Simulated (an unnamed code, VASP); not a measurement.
**Al37N36 (start site: Al_i (6-fold void)) in two plane-wave programs**

Wanted: the spread between two codes on one cell, functional and k mesh. The cell is taken from a series of runs on this material, whose earlier steps may have relaxed, scaled, displaced or heated it; both programs get it as it stands.

Method: plane waves, with VASP 6.6.1 beside it; r2SCAN, in the unnamed code.

### Step 1. Set-up

The cell holds 73 atoms: 37 Al and 36 N. Cell: a = 9.320 Å, b = 9.320 Å, c = 9.956 Å, α = 90.0°, β = 90.0°, γ = 120.0°. It derives from AlN (AlN (P6_3mc)). Nearest the centre at fractional (0.768, 0.717, 0.095): Al37 at 0.81 Å, N67 at 1.75 Å, Al32 at 1.91 Å, Al36 at 2.08 Å, N71 at 2.12 Å, N72 at 2.13 Å, Al33 at 2.17 Å, N55 at 2.69 Å. The cell carries charge +1.

Coordinates:

```xyz
73
Lattice="9.3196 0.0000 0.0000 -4.6598 8.0710 0.0000 0.0000 0.0000 9.9565" Properties=species:S:1:pos:R:3 pbc="T T T"
Al    1.5619    0.9187    2.4679
Al    0.0165    1.8139    4.9799
Al    1.5720    0.9134    7.4745
Al   -0.0078    1.7569    9.9380
Al    0.0044    3.5947    2.4604
Al   -1.5442    4.4980    4.9580
Al   -0.0082    3.5771    7.4637
Al   -1.5440    4.4857    9.9372
Al   -1.5430    6.2913    2.4485
Al   -3.0186    7.2262    5.0109
Al   -1.5441    6.2893    7.4911
Al   -3.0935    7.1813    9.9101
Al    4.6706    0.9182    2.4660
Al    3.1161    1.7866    4.9897
Al    4.6598    0.9132    7.4746
Al    3.1147    1.8000    9.9285
Al    3.1147    3.4889    2.5822
Al    1.5376    4.4456    5.0044
Al    3.1159    3.5694    7.4206
Al    1.5535    4.5264    9.7635
Al    1.3805    6.3696    2.7658
Al   -0.0692    7.2267    5.0093
Al    1.4747    6.2723    7.2618
Al    0.0047    7.1807    9.9099
Al    7.7756    0.9099    2.5434
Al    6.2139    1.8144    4.9798
Al    7.7759    0.9190    7.4116
Al    6.2385    1.7562    9.9378
Al    6.2258    3.5953    2.4583
Al    4.6940    4.4459    5.0049
Al    6.2398    3.5773    7.4646
Al    4.6784    4.5246    9.7626
Al    4.8536    6.3735    2.7669
Al    3.1164    7.1995    4.9302
Al    4.7568    6.2729    7.2653
Al    3.1114    7.0107    9.3663
Al    3.1176    5.6541    1.3322
N     1.5633    0.9190    4.3586
N     0.0029    1.7937    1.8883
N     1.5645    0.9071    9.3675
N     0.0216    1.7974    6.8668
N     0.0056    3.5973    4.3510
N    -1.5421    4.4962    1.8787
N    -0.0072    3.5628    9.3635
N    -1.5423    4.4958    6.8607
N    -1.5460    6.2869    4.3364
N    -3.0898    7.1984    1.8835
N    -1.5466    6.2788    9.3832
N    -3.0229    7.2280    6.8430
N     4.6642    0.9202    4.3560
N     3.1176    1.7984    1.8773
N     4.6616    0.9072    9.3681
N     3.1185    1.7914    6.8594
N     3.1139    3.5903    4.4174
N     1.6260    4.5789    1.9306
N     3.1130    3.5541    9.2980
N     1.5504    4.4364    6.8609
N     1.4824    6.2738    4.5805
N     0.0083    7.1963    1.8830
N     1.3803    6.2755    9.0991
N    -0.0613    7.2283    6.8415
N     7.7724    0.9514    4.4392
N     6.2338    1.7939    1.8857
N     7.7729    0.8396    9.3249
N     6.2144    1.7978    6.8673
N     6.2219    3.5974    4.3487
N     4.6091    4.5803    1.9240
N     6.2338    3.5621    9.3652
N     4.6857    4.4367    6.8615
N     4.7455    6.2742    4.5804
N     3.1193    7.0990    2.4595
N     4.8435    6.2776    9.1036
N     3.1183    7.1671    6.8860
```

### Step 2. VASP: single point, r2SCAN

A single point takes one fixed geometry, so differences don't come from the geometry; what else differs is listed under the comparison.

Lines of VASP's logs that name or quote its potential files are left out.

The input, INCAR:

```
SYSTEM = Al37N36
PREC = Accurate
ENCUT = 580
EDIFF = 1E-06
NELM = 120
ISMEAR = -1
SIGMA = 0.01
LREAL = Auto
ALGO = Normal
METAGGA = R2SCAN
LASPH = .TRUE.
NELECT = 290
NBANDS = 200
LORBIT = 11
LWAVE = .FALSE.
LCHARG = .FALSE.
ISIF = 2
ISYM = 0
GGA_COMPAT = .FALSE.
EFERMI = MIDGAP
LMIXTAU = .TRUE.
KPAR = 4
```

The input, POSCAR:

```
Al37N36
1.0
    9.3195655359      0.0000000860      0.0000000000
   -4.6597828424      8.0709804634      0.0000000000
    0.0000000000      0.0000000000      9.9564777190
Al N
37 36
Direct
    0.2245065398      0.1138301479      0.2478700229
    0.1141432702      0.2247457636      0.5001659401
    0.2252605727      0.1131770077      0.7507205763
    0.1080069285      0.2176798428      0.9981449968
    0.2231673714      0.4453887789      0.2471122298
    0.1129581058      0.5573081562      0.4979623042
    0.2207256591      0.4432006138      0.7496372110
    0.1122172481      0.5557867979      0.9980684676
    0.2241803109      0.7794960290      0.2459205930
    0.1237696660      0.8953309643      0.5032846076
    0.2239416870      0.7792513891      0.7523841611
    0.1129490054      0.8897637809      0.9953438830
    0.5580384443      0.1137656161      0.2476802889
    0.4450439754      0.2213554812      0.5011539181
    0.5565816621      0.1131522228      0.7507256624
    0.4457153823      0.2230195159      0.9971905238
    0.5503459825      0.4322757448      0.2593443296
    0.4403965946      0.5508141264      0.5026228563
    0.5554706175      0.4422535122      0.7452994963
    0.4471035899      0.5608268017      0.9806204387
    0.5427295233      0.7891986489      0.2777917054
    0.4402732813      0.8953952059      0.5031228236
    0.5468057818      0.7771391199      0.7293565200
    0.4453560037      0.8896969309      0.9953232288
    0.8907006155      0.1127408680      0.2554551668
    0.7791648115      0.2248067814      0.5001559880
    0.8912971512      0.1138620945      0.7443976244
    0.7781954984      0.2175938495      0.9981196708
    0.8907660250      0.4454593939      0.2468996389
    0.7790918019      0.5508466477      0.5026800424
    0.8911571935      0.4432308588      0.7497195129
    0.7822956636      0.5606036654      0.9805231062
    0.9156350804      0.7896754872      0.2779004966
    0.7804022740      0.8920222441      0.4951774768
    0.8990156358      0.7772176265      0.7297059758
    0.7681702900      0.8686352807      0.9407279691
    0.6848007275      0.7005475742      0.1338048079
    0.2246709874      0.1138633138      0.4377636354
    0.1114370257      0.2222446447      0.1896544263
    0.2240647905      0.1123863292      0.9408448499
    0.1136616650      0.2226969447      0.6896839675
    0.2234485548      0.4457046643      0.4369993095
    0.1130691704      0.5570863294      0.1886953174
    0.2199482743      0.4414334955      0.9404430266
    0.1130255851      0.5570287489      0.6890729067
    0.2235868172      0.7789503034      0.4355377728
    0.1143997836      0.8918806667      0.1891683143
    0.2230145728      0.7779417570      0.9424167739
    0.1234207259      0.8955579622      0.6872912567
    0.5574826293      0.1140103767      0.4375024953
    0.4459371245      0.2228277895      0.1885464179
    0.5563930640      0.1124005156      0.9409026358
    0.4455977089      0.2219517825      0.6889337573
    0.5565434353      0.4448427074      0.4436701388
    0.4581351345      0.5673227816      0.1939061760
    0.5542120377      0.4403575608      0.9338605470
    0.4411941273      0.5496766560      0.6890867788
    0.5477316192      0.7773313985      0.4600492794
    0.4467078508      0.8916278676      0.1891241117
    0.5368713545      0.7775355704      0.9138919259
    0.4412160611      0.8955937671      0.6871378075
    0.8929225937      0.1178776159      0.4458652839
    0.7800250065      0.2222631292      0.1893969360
    0.8860558208      0.1040251124      0.9365617798
    0.7781824325      0.2227478446      0.6897328802
    0.8904713646      0.4457153094      0.4367666327
    0.7783068349      0.5674980780      0.1932377721
    0.8895688627      0.4413412448      0.9406154065
    0.7776398321      0.5497131273      0.6891495928
    0.8978820571      0.7773751995      0.4600390370
    0.7744957231      0.8795759698      0.2470211380
    0.9086185289      0.7778033155      0.9143423590
    0.7786004135      0.8880033230      0.6916081466
```

The input, KPOINTS:

```
Points of the shifted mesh
8
Reciprocal
 0.2500000000  0.2500000000  0.2500000000 1
 0.2500000000  0.2500000000  0.7500000000 1
 0.2500000000  0.7500000000  0.2500000000 1
 0.2500000000  0.7500000000  0.7500000000 1
 0.7500000000  0.2500000000  0.2500000000 1
 0.7500000000  0.2500000000  0.7500000000 1
 0.7500000000  0.7500000000  0.2500000000 1
 0.7500000000  0.7500000000  0.7500000000 1
```

The projector-augmented-wave data sets are Al and N (PBE family, release 64).

Command:

```
$ mpirun -np 8 vasp_std
```

Numbers of over 12 decimals in the logs are rounded to 6 here.

Output:

```text
[banner, memory and clock lines left out]
running    8 mpi-ranks, on    1 nodes
[...]
|                                                                             |
|           W    W    AA    RRRRR   N    N  II  N    N   GGGG   !!!           |
|           W    W   A  A   R    R  NN   N  II  NN   N  G    G  !!!           |
|           W    W  A    A  R    R  N N  N  II  N N  N  G       !!!           |
|           W WW W  AAAAAA  RRRRR   N  N N  II  N  N N  G  GGG   !            |
|           WW  WW  A    A  R   R   N   NN  II  N   NN  G    G                |
|           W    W  A    A  R    R  N    N  II  N    N   GGGG   !!!           |
|                                                                             |
|     For optimal performance we recommend to set                             |
|       NCORE = 2 up to number-of-cores-per-socket                            |
|     NCORE specifies how many cores store one orbital (NPAR=cpu/NCORE).      |
|     This setting can greatly improve the performance of VASP for DFT.       |
[...]
DAV:   5    -0.855343393400E+03   -0.42849E-01   -0.42804E-01  3920   0.153E+00BRMIX: very serious problems
 the old and the new charge density differ
 old charge density:   291.00000 new  290.00000
BRMIX: very serious problems
 the old and the new charge density differ
 old charge density:   291.00000 new  290.00000
BRMIX: very serious problems
 the old and the new charge density differ
 old charge density:   291.00000 new  290.00000
BRMIX: very serious problems
 the old and the new charge density differ
 old charge density:   291.00000 new  290.00000
    0.538E+01
DAV:   6    -0.726124822441E+03    0.12922E+03   -0.29100E+02  3720   0.329E+01    0.240E+01
DAV:   7    -0.699975995134E+03    0.26149E+02   -0.14522E+01  3648   0.104E+01    0.136E+01
DAV:   8    -0.725856871245E+03   -0.25881E+02   -0.10117E+01  3360   0.988E+00    0.783E+00
DAV:   9    -0.692013433133E+03    0.33843E+02   -0.96200E+00  3320   0.835E+00    0.204E+00
[...]
DAV:  21    -0.699475302999E+03    0.38148E-04   -0.15103E-05  3432   0.144E-02    0.270E-02
DAV:  22    -0.699475375004E+03   -0.72006E-04   -0.33416E-05  3328   0.252E-02    0.194E-02
DAV:  23    -0.699475375698E+03   -0.69336E-06   -0.39813E-06  3144   0.624E-03
   1 F= -.69947538E+03 E0= -.69947538E+03  d E =0.000000E+00
```

OUTCAR, selected parts (step 2):

```text
  FREE ENERGIE OF THE ION-ELECTRON SYSTEM (eV)
  ---------------------------------------------------
  free  energy   TOTEN  =      -699.4753756978 eV

  energy  without entropy=     -699.4753756978  energy(sigma->0) =     -699.47537570
```

The run ends at a pressure of 2.31 GPa, with forces up to 0.092 eV/Å.

### Step 3. The unnamed code: single point, r2SCAN

The unnamed code runs on its PAW soft_1 files.

The same cell, functional, mesh and smearing now go to the unnamed code.

The input, input.yaml:

```yaml
crystal:
  checkpoint: "../qp1.relax.run"
  host: checkpoint
total_charge: 1
basis:
  ecutwfc: 500
  xc_grid: 2
hamiltonian:
  xc: r2scan
  pseudopotentials: { kind: paw, paw: { folder: soft_1 } }
kpoints:
  mp_grid: { grid: [2, 2, 2], shift: [0.5, 0.5, 0.5] }
scf:
  occupations: { method: fermi_dirac, width: 0.01 }
  max_iter: 80
output:
  forces: true
  eigenvalues: true
  charged_corrections:
    epsilon: [4.49, 4.49, 4.72]
    static_epsilon: [8.15, 8.15, 9.65]
    defect_position: [0.768304, 0.717485, 0.095]
  eigenstates: { localisation: true }
  populations: true
  band_densities: [{ bands: [v1, v1] }, { bands: [c1, c1] }]
  write_density: true
  write_potential: true
  volumetric_format: npy
  elf: true
checkpoint:
  read: "../qp1.relax.run"
  write: "../qp1.point.run"
  compress: false
  write_wavefunctions: false
  write_every: 100000
```

Command:

```
$ dft run input.yaml --threads 4 --pin off --max-ram 7536MiB --backend cpu --events-out ev --progress --plain --runs-dir out
```

Output:

```text
crystal.checkpoint: the structure is that of <dir>, a `relax` run, at its step 16: its result, under r2scan at a charge of 1 e; 73 atoms read, 0 with a starting moment; crystal.structure_sha256 for this input is
Engine: dft, aarch64-unknown-linux-gnu
Pseudopotentials: kind: paw
Pseudopotential: Al, paw, valence charge 3, recommended cutoff 500 eV (meta_gga), soft_1/Al.paw
Pseudopotential: N, paw, valence charge 5, recommended cutoff 500 eV (meta_gga), soft_1/N.paw
Functional definition: r2SCAN
  parameter k0 = 0.174
  parameter k1 = 0.065
  parameter a1 = 4.9479
  exchange = r2scan_x(k0 = k0, k1 = k1, a1 = a1)
  correlation = r2scan_c
Crystal: 73 atoms, lattice volume = 748.907 Å³
Basis set: ecut = 500 eV, 18913 PW (Γ), exchange–correlation on 144×144×150 points (8 copies of the dense FFT grid, shifted against one another)
Bands: 218, of which v1, the nominal top of the filled ones, is band 145 counted from 1 (144 counted from 0)
Symmetry: 1 space group operations
Space group: P1 (ITA 1), of the structure as read, at distance tolerance 9.1e-5 Å
k-points: 4 of 8 (time reversal used)
Non-local potential: Al, projectors of the file, l = 0: 2, l = 1: 2, l = 2: 1
Non-local potential: N, projectors of the file, l = 0: 2, l = 1: 2, l = 2: 1
PAW form: soft (Blöchl's): semilocal exchange-correlation on the pseudo side does not see the compensation charge
PAW frozen core: Al, regenerated for the run's functional (the file was generated under x = pbe(κ = 0.804, μ = 0.219515), c = pbe(β = 0.066725))
PAW frozen core: N, regenerated for the run's functional (the file was generated under x = pbe(κ = 0.804, μ = 0.219515), c = pbe(β = 0.066725))
PAW one-centre angular grid: Al, 302 points (default); XC on 160 Gauss nodes
PAW one-centre angular grid: N, 302 points (default); XC on 160 Gauss nodes
Initial density: read from a saved state, or passed on in memory by an earlier SCF of this step, an earlier step, the calling program or the single point that the run made first
Initial wavefunctions: pseudopotential atomic-orbital guess — the wavefunctions supplied were not used: k-point sampling differs
Functional: x = r2scan, c = r2scan; τ floored in thin density (d = 2e-4 eV/Å³)
iter 1 solved again at ethr=4.70e-6 eV; its pass at ethr=3.10e-3 eV (dr2=1.36e-2 eV) is discarded
SCF iter   1: F=—  HF=-33967.440989 eV  |F-HF|=—  |Δ(HF+E_count)|=         —  Δρ=1.50e-3  dr2=1.14e-2  dr2_τ=8.27e-4  ethr=4.70e-6  ⟨swp⟩=8.8  Hψ=6399  notcnv=0  defer=3
preconditioner: auto → Resta (q_TF=auto, 2.329 Å⁻¹)  ε∞=3.7  [insulator: Δε(μ)=2.234 eV  Ē_g=14.137 eV  σ=0.010 eV  W_gap=1.00  n_scr=156 (ndim 8)  ℏωp=23.1 eV  f_vac=0.000  D(μ)=0.00/eV (n_scr^D=0)  ε∞_Penn≈3.7]
SCF iter   2: F=—  HF=-33967.440115 eV  |F-HF|=—  |Δ(HF+E_count)|=   8.75e-4  Δρ=7.24e-4  dr2=1.76e-3  dr2_τ=1.99e-4  ethr=3.94e-6  ⟨swp⟩=3.0  Hψ=1681  notcnv=0  defer=64
SCF iter   3: F=—  HF=-33967.440610 eV  |F-HF|=—  |Δ(HF+E_count)|=   4.95e-4  Δρ=2.70e-4  dr2=3.15e-4  dr2_τ=2.12e-5  ethr=6.07e-7  ⟨swp⟩=1.2  Hψ=808  notcnv=0  defer=64
SCF iter   4: F=—  HF=-33967.440725 eV  |F-HF|=—  |Δ(HF+E_count)|=   1.16e-4  Δρ=3.38e-5  dr2=6.80e-6  dr2_τ=4.63e-7  ethr=1.09e-7  ⟨swp⟩=3.0  Hψ=1387  notcnv=0  defer=64
SCF iter   5: F=—  HF=-33967.440235 eV  |F-HF|=—  |Δ(HF+E_count)|=   4.90e-4  Δρ=1.48e-5  dr2=1.54e-6  dr2_τ=2.51e-7  ethr=2.34e-9  ⟨swp⟩=2.0  Hψ=1381  notcnv=0  defer=64
SCF iter   6: F=-33967.440235 eV  HF=-33967.440235 eV  |F-HF|=1.22e-8  |Δ(HF+E_count)|=   2.88e-7  Δρ=2.89e-6  dr2=4.55e-8  dr2_τ=5.60e-9  ethr=3.45e-11  ⟨swp⟩=13.0  Hψ=5840  notcnv=0
SCF 1 converged in 6 iterations: F = -33967.440235 eV  dr2 = 4.55e-8
  greatest PAW one-centre occupation: 0.806 electrons in one spin orbital (limit 2), on the N atom at site 46 (counted from 0), in its partial waves of l = 0
SCF converged after 6 iterations
Free energy (F): -33967.440235 eV
Harris-Foulkes:  -33967.440235 eV  (|F-HF|=1.22e-8)
Internal energy: -33967.440235 eV  (E = F + TS)
E sigma→0 (E₀):  -33967.440235 eV
Fermi energy:    11.283831 eV
--- Per-component energies (eV) ---
  E_band       = 468.964367
  E_kinetic    = 5721.527098
  E_local      = -7605.097788  (includes V_loc(G=0)·N_el)
  E_nonlocal   = 1582.816069
  E_hartree    = 2855.127329
  E_xc         = -3502.517152
  E_vxc        = -4276.482721  (∫ρ·V_xc dr)
  E_paw        = -22256.792322  (= ΣΔE_a)
  E_vpaw       = -891.825932  (= ΣTr[D̂ρ^β])
  E_aug_tail   = 0.000295  (compensation charges beyond the density's cutoff)
  E_vtau       = 227.784944  (kinetic-family band-sum trace: ∫τ·v_τ [+ j·A + Jᵃ·Aᵃ] dr)
  E_ewald      = -10759.215432
  E_core_change = -3.288332  (= ΣΔE_core)
  E_smearing   = -0.000000  (= −TS)
  E_closure    = -0.000000  (closes the sum)
  E_deformation_potential = 17.574063  (in the stress; not in F)
  Σ components = -33967.440235   (vs F -33967.440235, Δ=0.00e0)
[...]
k-point 1: bands = [... 141 lower, 6.8010, 6.8419, 6.9779, 10.1613, 12.4406, 12.6916, 12.9676, 13.1401, ... 69 higher]
  k-point 2: bands = [... 141 lower, 6.7583, 6.9028, 6.9684, 10.1283, 12.4007, 12.6451, 12.7187, 13.0771, ... 69 higher]
  k-point 3: bands = [... 141 lower, 6.7377, 6.9036, 6.9766, 10.1245, 12.4962, 12.5959, 12.7142, 13.0673, ... 69 higher]
--- Löwdin populations: 73 sites ---
  site symbol       q [e]
     0     Al      1.8554
     1     Al      1.8515
     2      N      6.0598
     3      N      6.0566
     4     Al      1.8399
     5     Al      1.8511
     6      N      6.0697
     7      N      6.0660
     8     Al      1.8587
     9     Al      1.8471
    10      N      6.0652
    11      N      6.0612
    12     Al      1.8538
    13     Al      1.8528
    14      N      6.0600
    15      N      6.0539
    16     Al      1.8561
    17     Al      1.8565
    18      N      6.0644
    19      N      6.0574
    20     Al      1.8397
    21     Al      1.8378
    22      N      6.0701
    23      N      6.0845
[...]
65     Al      1.8368
    66      N      6.0764
    67      N      6.0375
    68     Al      1.8441
    69     Al      2.0154
    70      N      6.0800
    71      N      6.0511
    72     Al      2.4337
  spilling = 0.008778 (of n_electrons = 290.000000)
--- Band densities, each state counted as filled ---
  window                                       electrons  max residual (eV)  cut levels
  bands: [v1, v1]                               2.000000             2.4e-9           0
  bands: [c1, c1]                               2.000000             6.7e-5           0
```

Elapsed: 2.7 min, on 4 threads of Arm Neoverse N1, shared host; peak memory 3.9 GiB.

The column dr2 measures how far the density is from self-consistency, as an energy; F and HF (Harris–Foulkes) agree once it is small.

### Step 4. Comparison

Known differences besides the potentials themselves: VASP keeps PBE cores, the unnamed code makes them for the functional; the cutoff is 500 eV in the unnamed code and 580 eV in VASP (PREC = Accurate, projectors in real space). Total energies have different zeros and are not compared.

The two programs side by side:

```csv
quantity,unnamed code,VASP,difference
gap on the k mesh (eV),2.239,2.249,-0.010
```

Forces on 9 of the 73 atoms, those with the largest forces and the largest differences (eV/Å; atoms numbered as in POSCAR):

| atom | unnamed code x, y, z | VASP x, y, z |
| --- | --- | --- |
| Al21 | 0.018, -0.005, 0.006 | 0.039, -0.015, -0.010 |
| Al33 | 0.026, -0.035, -0.028 | 0.003, -0.044, -0.047 |
| Al36 | 0.001, 0.051, -0.032 | 0.001, 0.056, -0.045 |
| Al37 | -0.003, -0.051, 0.007 | -0.003, -0.067, 0.003 |
| N44 | 0.055, -0.019, 0.057 | 0.048, -0.024, 0.050 |
| N59 | -0.048, 0.028, 0.026 | -0.055, 0.032, 0.020 |
| N67 | -0.058, 0.040, 0.034 | -0.051, 0.034, 0.033 |
| N70 | 0.057, -0.034, 0.050 | 0.058, -0.037, 0.056 |
| N71 | -0.039, 0.014, 0.066 | -0.039, 0.038, 0.074 |

The forces differ by 5.8 meV/Å r.m.s., which is 20.6 % of the r.m.s. force of 0.028 eV/Å (both taken over all components). A gap on the mesh is an upper bound, since the band edges may lie between its points. The cell carries a charge of +1 e against a uniform background, so its pressure also hangs on how the neutralising background is counted, and in a defect's cell a gap may be the spacing between its levels.

### Step 5. Summary of results

```json
{"difference in gap on the k mesh (single point, r2SCAN)": "-0.0097 eV"}
```

The difference in gap on the k mesh is -0.0097 eV (single point, r2SCAN), within the 0.08 eV picked in this series as the mark of a large difference. Such differences can come from data sets, numerical settings and the points named under the comparisons, not from the functional's error against experiment.

[Lines on the potential files, build, host, timing and source positions are cut from VASP's logs without a mark.]

[Logs are printed without paths, hosts, clocks, repeated set-up lines and the standing remarks that a program may print on its own settings, such as how far it seeks lower states.]

[Hosts, paths, dates, database ids (printed as entryN), source tags and the programs' standing remarks are cut or masked in the printed files.]

[VASP runs that did not converge can be left out without a line of their own.]
